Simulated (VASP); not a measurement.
# X-ray absorption at a core edge: CH_LSPEC without ICORELEVEL

Each of these inputs has this fault, where another one for the same material works. The last column compares the two results.

| Material | Functional | What happens |
|---|---|---|
| ZrC, Fm-3m (no. 225) | PBE | shape of the absorption spectrum off by up to 0.59 of the largest value |
| C, P6_3/mmc (no. 194) | LDA | shape of the absorption spectrum off by up to 0.55 of the largest value |
| Al₂Pt, Fm-3m (no. 225) | PBE | shape of the absorption spectrum off by up to 0.67 of the largest value |
| Zn, P6_3/mmc (no. 194) | LDA | shape of the absorption spectrum off by up to 0.28 of the largest value |
| Al₂Au, Fm-3m (no. 225) | LDA | shape of the absorption spectrum off by up to 0.53 of the largest value |
| BeTe, F-43m (no. 216) | PBE | shape of the absorption spectrum off by up to 0.60 of the largest value |
| AlN, P6_3mc (no. 186) | PBE | shape of the absorption spectrum off by up to 0.46 of the largest value |
| InP, F-43m (no. 216) | PBE | shape of the absorption spectrum off by up to 0.13 of the largest value |

The input for ZrC that works:

INCAR:
```
SYSTEM = ZrC
GGA      = PE             ! functional
PREC     = Normal         ! precision mode
ENCUT    = 450            ! plane-wave cutoff, eV
EDIFF    = 1E-5           ! SCF threshold, eV
LREAL    = Auto         
LASPH    = .TRUE.         ! aspherical terms in the spheres
ALGO     = Normal         ! electronic algorithm
NELM     = 120            ! most SCF steps
LWAVE    = .FALSE.        ! write WAVECAR
LCHARG   = .FALSE.        ! write CHGCAR
ISMEAR   = 0              ! smearing method
SIGMA    = 0.1            ! smearing width, eV
ICORELEVEL= 2            
CLNT     = 1            
CLN      = 1            
CLL      = 0            
CLZ      = 1            
CH_LSPEC = .TRUE.       
CH_SIGMA = 0.3          
CH_NEDOS = 2000         
CH_AMPLIFICATION= 540.0        
NBANDS   = 570            ! bands
```

KPOINTS:
```
Automatic mesh
0
Gamma
  2 2 2
  0 0 0
```

POSCAR:
```
ZrC
1.0
    0.0000000000      7.0950000000      7.0950000000
    7.0950000000      0.0000000000      7.0950000000
    7.0950000000      7.0950000000      0.0000000000
C C Zr
1 26 27
Direct
    0.0000000000      0.0000000000      0.0000000000
    0.0000000000      0.0000000000      0.3333333333
    0.0000000000      0.0000000000      0.6666666667
    0.0000000000      0.3333333333      0.0000000000
    0.0000000000      0.3333333333      0.3333333333
    0.0000000000      0.3333333333      0.6666666667
    0.0000000000      0.6666666667      0.0000000000
    0.0000000000      0.6666666667      0.3333333333
    0.0000000000      0.6666666667      0.6666666667
    0.3333333333      0.0000000000      0.0000000000
    0.3333333333      0.0000000000      0.3333333333
    0.3333333333      0.0000000000      0.6666666667
    0.3333333333      0.3333333333      0.0000000000
    0.3333333333      0.3333333333      0.3333333333
    0.3333333333      0.3333333333      0.6666666667
    0.3333333333      0.6666666667      0.0000000000
    0.3333333333      0.6666666667      0.3333333333
    0.3333333333      0.6666666667      0.6666666667
    0.6666666667      0.0000000000      0.0000000000
    0.6666666667      0.0000000000      0.3333333333
    0.6666666667      0.0000000000      0.6666666667
    0.6666666667      0.3333333333      0.0000000000
    0.6666666667      0.3333333333      0.3333333333
    0.6666666667      0.3333333333      0.6666666667
    0.6666666667      0.6666666667      0.0000000000
    0.6666666667      0.6666666667      0.3333333333
    0.6666666667      0.6666666667      0.6666666667
    0.1666666667      0.1666666667      0.1666666667
    0.1666666667      0.1666666667      0.5000000000
    0.1666666667      0.1666666667      0.8333333333
    0.1666666667      0.5000000000      0.1666666667
    0.1666666667      0.5000000000      0.5000000000
    0.1666666667      0.5000000000      0.8333333333
    0.1666666667      0.8333333333      0.1666666667
    0.1666666667      0.8333333333      0.5000000000
    0.1666666667      0.8333333333      0.8333333333
    0.5000000000      0.1666666667      0.1666666667
    0.5000000000      0.1666666667      0.5000000000
    0.5000000000      0.1666666667      0.8333333333
    0.5000000000      0.5000000000      0.1666666667
    0.5000000000      0.5000000000      0.5000000000
    0.5000000000      0.5000000000      0.8333333333
    0.5000000000      0.8333333333      0.1666666667
    0.5000000000      0.8333333333      0.5000000000
    0.5000000000      0.8333333333      0.8333333333
    0.8333333333      0.1666666667      0.1666666667
    0.8333333333      0.1666666667      0.5000000000
    0.8333333333      0.1666666667      0.8333333333
    0.8333333333      0.5000000000      0.1666666667
    0.8333333333      0.5000000000      0.5000000000
    0.8333333333      0.5000000000      0.8333333333
    0.8333333333      0.8333333333      0.1666666667
    0.8333333333      0.8333333333      0.5000000000
    0.8333333333      0.8333333333      0.8333333333
```

Commands:
```
cat potpaw_PBE.64/C_GW/POTCAR potpaw_PBE.64/C_GW/POTCAR potpaw_PBE.64/Zr_sv_GW/POTCAR > POTCAR
mpirun -np 4 vasp_std > vasp.out
```

Changes against the working input:
```
- ICORELEVEL = 2
```

The working inputs serve as the yardstick here. Their own meshes and cutoffs needn't be converged.

Run times: 24 timed runs behind this (inputs of 18 to 72 atoms) took 44 s to 4.3 h of wall time each (median 6.3 min), on 4 MPI ranks of various AMD EPYC and Intel Xeon processors. Among them: LDA relaxation (3 runs, 24 to 64 atoms), 30 min to 4.2 h each; PBE relaxation (5 runs, 24 to 72 atoms), 38 min to 4.3 h each. The times give a sense of scale, and aren't a controlled comparison. The hosts were shared with other jobs.
